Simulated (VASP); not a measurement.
# InP: relaxation by Newton steps on RPA forces

InP, P1 (no. 1), 2 atoms in the cell. PBE, RPA forces; PAW potentials In_d_GW, P_GW (PBE set).

DAMP_NEWTON: 0.8.

## Input

INCAR:
```
ALGO = RPAR
DAMP_NEWTON = 0.8
EDIFF = 1E-8
ENCUT = 300
GGA = PE
ISIF = 0
ISMEAR = 0
LASPH = T
LCHARG = F
LFOCKSTD = T
LREAL = F
LRPAFORCE = T
LWAVE = F
MAXMEM = 3500
NOMEGA = 8
PREC = Accurate
PRECFOCK = Normal
SIGMA = 0.05
```

KPOINTS:
```
k-points
0
Gamma
  2 2 2
```

POSCAR.step1:
```
InP
1.0
    0.0000000000      2.9305000000      2.9305000000
    2.9305000000      0.0000000000      2.9305000000
    2.9305000000      2.9305000000      0.0000000000
In P
1 1
Direct
   -0.0107610000      0.0193600000     -0.0101790000
    0.7791240000      0.7321130000      0.7229830000
```

Commands (each step's output is kept before the next begins):
```
cat potpaw_PBE.64/In_d_GW/POTCAR potpaw_PBE.64/P_GW/POTCAR > POTCAR
cp POSCAR.step1 POSCAR
mpirun -np 4 vasp_std > vasp.out
cp CONTCAR POSCAR
rm WAVECAR CHG
mpirun -np 4 vasp_std > vasp.out
cp CONTCAR POSCAR
rm WAVECAR CHG
mpirun -np 4 vasp_std > vasp.out
cp CONTCAR POSCAR
rm WAVECAR CHG
mpirun -np 4 vasp_std > vasp.out
```

## Result

Largest RPA force by step (eV/Å):

| Step | Force |
|---|---|
| 1 | 1.565 |
| 2 | 0.398 |
| 3 | 0.063 |
| 4 | 0.014 |

VASP 6.6.1 took 799 s on 4 cores (AMD EPYC 9R45 (Zen 5)), a shared host.
